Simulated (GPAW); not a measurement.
Set up this calculation in GPAW 26.7.0, as an ASE script.

```yaml
Task: Fermi surface
Functional: RPBE
Dispersion: D3(BJ)
Potentials_or_basis: the program's PAW data sets (release 1.2.1) made for this functional
Cutoff: 680 eV
Basis: pw
k_mesh: 4 × 4 × 3
Occupations: fermi-dirac, width 0.01 eV
Spin: no spin polarisation
Maxiter: 50
Fermi_k_mesh: 6 × 6 × 6
Eigensolver: ppcg
```

The structure of HfZrC2 lies in HfZrC2.cif:

```cif
data_HfZrC2
_cell_length_a 3.30629832
_cell_length_b 3.30629832
_cell_length_c 4.66789280
_cell_angle_alpha 90.00000000
_cell_angle_beta 90.00000000
_cell_angle_gamma 90.00000000
_space_group_name_H-M_alt 'P1'
_space_group_name_Hall 'P 1'
_space_group_IT_number 1
loop_
_space_group_symop_operation_xyz
'x,y,z'
loop_
_atom_site_label
_atom_site_type_symbol
_atom_site_symmetry_multiplicity
_atom_site_Wyckoff_symbol
_atom_site_fract_x
_atom_site_fract_y
_atom_site_fract_z
_atom_site_occupancy
Hf1 Hf 1 a 0.0000000000 0.0000000000 0.0000000000 1
Zr1 Zr 1 a 0.5000000000 0.5000000000 0.5000000000 1
C1 C 1 a 0.5000000000 0.5000000000 0.0000000000 1
C2 C 1 a 0.0000000000 0.0000000000 0.5000000000 1
```

The cell comes from a database or a generator and needn't be the stable form of this composition.

One way to write it, as run:

run.py

```python
import json
import numpy as np
from ase.calculators.mixing import SumCalculator
from ase.dft.bandgap import bandgap
from ase.io import read, write
from ase.units import GPa
from dftd3.ase import DFTD3
from gpaw import GPAW, PW

atoms = read('HfZrC2.cif')

calc = GPAW(mode=PW(680),
            xc='RPBE',
            kpts={'size': (4, 4, 3), 'gamma': True},
            occupations={'name': 'fermi-dirac', 'width': 0.01},
            nbands=31,
            convergence={'density': 1e-05, 'energy': 1e-05},
            eigensolver='ppcg',
            maxiter=50,
            txt='gpaw.txt')
atoms.calc = SumCalculator([calc, DFTD3(method='rpbe', damping='d3bj')])
energy = atoms.get_potential_energy()
forces = atoms.get_forces()
stress = atoms.get_stress()
calc.write('gs.gpw')
write('result.traj', atoms)
print(f'Energy: {energy:.6f} eV')
print('Forces (eV/A):')
print(forces.round(4))
print('Stress (GPa):', (stress / GPa).round(3))
print('Fermi level:', round(calc.get_fermi_level(), 4), 'eV')
print(f'Gap: {bandgap(calc)[0]:.4f} eV, direct: {bandgap(calc, direct=True)[0]:.4f} eV')

size = (6, 6, 6)
dense = calc.fixed_density(kpts={'size': size, 'gamma': True}, update_fermi_level=True,
                           convergence={'bands': 'CBM+2.0', 'eigenstates': 1e-7}, txt='dense.txt')
ef = dense.get_fermi_level()
index = np.round(dense.get_bz_k_points() * size).astype(int) % size
recip = 2 * np.pi * atoms.cell.reciprocal()
sheets = []
for s, e_kn in enumerate(dense.eigenvalues()):
    for n in range(e_kn.shape[1] - 2):
        if e_kn[:, n].min() < ef < e_kn[:, n].max():
            e = np.empty(size)
            e[tuple(index.T)] = e_kn[dense.get_bz_to_ibz_map(), n] - ef
            de = np.array([(np.roll(e, -1, c) - np.roll(e, 1, c)) * size[c] / 2 for c in range(3)])
            v = np.linalg.norm(np.einsum('vc,cxyz->vxyz', np.linalg.inv(recip), de), axis=0)
            w = np.exp(-(e / 0.1)**2) / (0.1 * np.pi**0.5)
            sheets.append({'spin': s, 'band': n, 'filled': (e < 0).mean(), 'dos': w.mean(), 'bottom': e.min(), 'top': e.max(),
                           'velocity': (w * v).sum() / w.sum() * 1.519267e5, 'slice': e[:, :, 0].round(3).tolist()})
            print(f'spin {s} band {n}: filled share {sheets[-1]["filled"]:.3f}, from {e.min():.3f} to {e.max():.3f} eV,',
                  f'{w.mean():.3f} states/eV, mean velocity {sheets[-1]["velocity"]:.3e} m/s')
print('Fermi level on the dense mesh:', round(ef, 4), 'eV,', len(sheets), 'sheets')
json.dump({'ef': ef, 'sheets': sheets}, open('fermi.json', 'w'))
```

Potentials or basis: the program's PAW data sets (release 1.2.1) made for this functional, pw.

The run is started by

```sh
$ OMP_NUM_THREADS=1 python run.py
```

Results of the run:

```yaml
Pressure: -28.9 GPa
Band_gap_on_the_k_mesh: none (metal or under the smearing width)
Dispersion_energy_per_atom: -2.333 eV
```

Caveat: the k mesh is coarse (spacing up to 0.48 Å⁻¹), so the values aren't converged; the cutoff is short for stress and forces, so pressures can be off by a GPa or more; the pressure on the cell as given is tens of GPa; pairwise dispersion overbinds metals, which lowers pressure and volume.

Run time: 41 s on 1 thread of Intel(R) Xeon(R) Platinum 8259CL CPU @ 2.50GHz (Skylake/Cascade Lake), with other jobs on the host, peak memory 0.27 GiB.
